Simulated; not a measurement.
YSe:

```xyz
2
Lattice="0.0000 2.8515 2.8515 2.8515 0.0000 2.8515 2.8515 2.8515 0.0000" Properties=species:S:1:pos:R:3 pbc="T T T"
Y     2.8515    2.8515    2.8515
Se    0.0000    0.0000    0.0000
```

Base run:

```yaml
Program: an electronic-structure code
Functional: LDA
Potentials_or_basis: built-in PAW
Cutoff: "420 eV (not typed: the program's choice for these potentials)"
k_mesh: 8 × 8 × 8
Occupations: fermi-dirac, width 0.05 eV
Spin: no spin polarisation
Hubbard_terms: Y d U = 5 eV
```

Its results: band gap on the k mesh none (metal or under the smearing width); pressure 3.8 GPa.

Question: The run is repeated on the same cell with these changes: hubbard terms from Y d U = 5 eV to Y d U = 6 eV. What comes out?

Answer: Band gap on the k mesh none (metal or under the smearing width); pressure 5.3 GPa.

Caveats: U without spin polarisation on a metal has little footing; the PAW data sets come from PBE, with cores solved anew for the run's functional, which leaves a small shift of forces and pressure.

Of two timed runs behind this (LDA+U band structure; inputs of 2 atoms), the shorter needed 2.9 s of wall time and the longer 3.2 s, on 2 threads of Arm Neoverse V1. The hosts were shared, and the program was a development build.
